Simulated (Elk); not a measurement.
# Compton profiles of LiPt (P-6m2)

```xyz
2
Lattice="2.7280 0.0000 0.0000 -1.3640 2.3625 0.0000 0.0000 0.0000 4.2260" Properties=species:S:1:pos:R:3 pbc="T T T"
Li    0.0000    0.0000    2.1130
Pt    1.3640    0.7875    0.0000
```

Level of theory, where no other is named: LDA, all-electron APW+lo in Elk 11.2.3 with local patches, scalar-relativistic. k mesh 12×12×6, Fermi-Dirac smearing of 0.027 eV, RKmax 7.5. Cell and positions are as listed in the database, not relaxed.

The momentum density of the 33 electrons in bands (cores left out) is summed up to 8 bohr⁻¹ and integrated over planes: J(p) = ∬ ρ(p) d²p⊥, in electrons a cell per bohr⁻¹, impulse approximation, no correlation correction.

Question: What are the directional profiles (Cartesian directions)?

Answer: 

| p (bohr⁻¹) | J[x] | J[y] | J[z] |
| --- | --- | --- | --- |
| 0.00 | 7.422 | 7.393 | 7.295 |
| 0.25 | 7.172 | 7.179 | 7.129 |
| 0.50 | 6.422 | 6.455 | 6.285 |
| 0.75 | 5.483 | 5.541 | 5.524 |
| 1.00 | 4.800 | 4.790 | 4.778 |
| 1.25 | 4.087 | 3.923 | 3.956 |
| 1.50 | 3.163 | 3.150 | 3.121 |
| 1.75 | 2.313 | 2.406 | 2.513 |
| 2.00 | 1.829 | 1.887 | 2.012 |
| 2.25 | 1.553 | 1.532 | 1.543 |
| 2.50 | 1.283 | 1.247 | 1.257 |
| 2.75 | 1.062 | 1.040 | 1.057 |
| 3.00 | 0.868 | 0.894 | 0.888 |
| 3.25 | 0.784 | 0.787 | 0.791 |
| 3.50 | 0.724 | 0.720 | 0.725 |
| 3.75 | 0.671 | 0.670 | 0.669 |
| 4.00 | 0.625 | 0.625 | 0.625 |

Question: How many electrons have |p| along the first direction under 4 bohr⁻¹?

Answer: Twice the area under J[x] is 23.12 (the cutoff trims the planes, and the coarse grid in p adds an error of a per cent or so) of 33; the rest lies at higher momentum, in the tails that orthogonality to the cores and any tightly bound shells give, or beyond the cutoff.

Limits of these numbers: no spin-orbit coupling on heavy atoms; this read-out of Elk was held against a second program or published values on a few crystals only; momentum cutoff trims the tails of tight shells; anisotropy of a metal carries mesh noise.

The Elk run behind this (2 atoms in its input, one SCF iteration) took 3.2 min (wall time) on one thread of Arm Neoverse N1. Command: `OMP_NUM_THREADS=1 elk`. The host was shared with other jobs, which can slow a run.
